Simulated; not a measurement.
Input and command of a plane-wave DFT calculation:

```yaml
crystal:
  lattice:
    - [2.7258966415, 0.0, 0.0]
    - [0.0, 2.7258966415, 0.0]
    - [0.0, 0.0, 3.643]
  atoms:
    - { symbol: Mn, position: [0.5, 0.5275138825, 0.5], spin: 2.95 }
    - { symbol: Ir, position: [0.0, 0.0, 0.0] }
basis:
  ecutwfc: 420
kpoints:
  mp_grid: { grid: [18, 18, 14] }
hamiltonian:
  xc: pbesol
scf:
  occupations: { method: gaussian, width: 0.15 }
output:
  forces: true
  stress: true
  eigenvalues: true
  populations: true
magnetization:
  spin_polarized: true
```

```bash
dft run input.yaml --threads 1 --pin off --max-ram 2560MiB --backend cpu --events-out ev --progress --plain --runs-dir out
```

Processor: Intel(R) Xeon(R) 6975P-C (Granite Rapids), 1 thread, on a host shared with other jobs.

**Question.** Estimate time, memory and problem size.

**Answer.** About 77 s on 1 thread of Intel(R) Xeon(R) 6975P-C (Granite Rapids), on a shared host, peak memory 1.1 GiB. It solves 22 bands at 800 k points (the mesh reduced by the symmetry that the task leaves, which can be less than the crystal's) with about 537 plane waves, in 13 SCF iterations.
